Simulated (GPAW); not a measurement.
Write an ASE script for GPAW 26.7.0 that does the following.

| Item | Value |
| --- | --- |
| Task | relaxation of cell and atoms |
| Functional | BLYP |
| Dispersion | D3(BJ) |
| Potentials or basis | PAW data sets generated in the run's folder for this functional |
| Cutoff | 600 eV |
| Basis | pw |
| k mesh | 11 × 11 × 6 |
| Occupations | fermi-dirac, width 0.05 eV |
| Spin | no spin polarisation |
| Eigensolver | davidson |
| Maxiter | 150 |
| Optimizer | BFGS |
| Fmax | 0.01 eV/Å |
| Max steps | 100 |
| Convergence | density=1e-05 forces=0.0001 |

The structure of Ru lies in Ru.xyz:

```xyz
2
Lattice="2.7058000000 0.0000000000 0.0000000000 -1.3529000000 2.3432915376 0.0000000000 0.0000000000 0.0000000000 4.2819000000" Properties=species:S:1:pos:R:3 pbc="T T T"
Ru     1.3529000001      0.7810971791      3.2114250000
Ru    -0.0000000001      1.5621943585      1.0704750000
```

The input as run:

run.py

```python
from ase.calculators.mixing import SumCalculator
from ase.filters import FrechetCellFilter
from ase.io import read, write
from ase.optimize import BFGS
from dftd3.ase import DFTD3
from gpaw import GPAW, PW, setup_paths

setup_paths.insert(0, '.')

atoms = read('Ru.xyz')

calc = GPAW(mode=PW(600),
            xc='BLYP',
            kpts={'size': (11, 11, 6), 'gamma': True},
            occupations={'name': 'fermi-dirac', 'width': 0.05},
            nbands=29,
            convergence={'density': 1e-05, 'forces': 0.0001},
            eigensolver='davidson',
            maxiter=150,
            txt='gpaw.txt')
atoms.calc = SumCalculator([calc, DFTD3(method='blyp', damping='d3bj')])
opt = BFGS(FrechetCellFilter(atoms), trajectory='relax.traj', logfile='-')
done = opt.run(fmax=0.01, steps=100)
calc.write('gs.gpw')
write('result.traj', atoms)
print('Converged:', done)
print('Cell:', atoms.cell.cellpar().round(4))
print('Volume:', round(atoms.get_volume(), 4))
print(atoms.get_scaled_positions().round(5))
```

Potentials or basis: PAW data sets generated in the run's folder for this functional, pw.

Command:

```sh
$ gpaw-setup -f BLYP Ru
$ OMP_NUM_THREADS=1 python run.py
```

Results of the run:

```json
{"Relaxed volume": "13.52 Å³/atom", "Relaxed cell": "a = 2.703 Å, b = 2.703 Å, c = 4.275 Å, α = 90.00°, β = 90.00°, γ = 120.00°", "Space group after relaxing (to 0.05 Å)": "P6_3/mmc (No. 194)", "Energy gained by relaxing": "0.1 meV/atom", "Ionic steps": "3", "Pressure after relaxing": "0.0 GPa", "Band gap on the k mesh": "none (metal or under the smearing width)", "Dispersion energy per atom": "-1.456 eV"}
```

Caveat: the real-space grid changes only in steps as the cell moves; pairwise dispersion overbinds metals, which lowers pressure and volume.

Run time: 75 s on 1 thread of Arm Neoverse V1, with other jobs on the host, peak memory 0.24 GiB.
